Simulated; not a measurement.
The computed numbers are results of PBEsol, scalar-relativistic (no spin polarisation) in a plane-wave PAW code at 420 eV, 10×10×6 k-mesh, Gaussian smearing of 0.05 eV. The datasets are the program's generated set soft_2.

A compound XCuS2 has these computed properties.

```
Space group                                           : P3m1 (No. 156)
Conventional cell                                     : a = 3.799 Å, b = 3.799 Å, c = 5.989 Å, α = 90.00°, β = 90.00°, γ = 120.00°
Volume                                                : 18.71 Å³/atom
Band gap                                              : 1.19 eV
Smallest direct gap                                   : 1.80 eV
f electrons (orthogonalised atomic orbitals)          : X 13.99
Formation energy from the elements (0 K, uncorrected) : -1.39 eV/atom
Bulk modulus (Birch–Murnaghan)                        : 89 GPa
Pressure derivative B0′                               : 4.6
```

Sites: Cu on 1c, X on 1b, S on 1c, S on 1a.

Problem. Which element is X?
A. Hf
B. Ta
C. Tm
D. Lu

Solution. D. X is Lu, so the compound is LuCuS2.

The chain of runs began from a structure of the Materials Project database, expanded in volume; all values here are this work's own. Such entries can be computed or ordered models and not known phases.

Kohn–Sham gaps of semilocal functionals lie under measured ones, often by a third or more. For elements this heavy, spin–orbit coupling would shift levels and gaps; it isn't included here.

Wall-clock times with 4 atoms in the input, where recorded: PBEsol fixed-volume relaxation (4 runs), 44 to 49 s each; PBEsol single point, 57 s. They ran on 4 threads (processor not recorded). Launch command: `dft run input.yaml --threads 4 --pin off --max-ram 4096MiB --backend cpu --events-out ev --progress --plain --runs-dir out`. This isn't a like-for-like benchmark. The program was a development build.
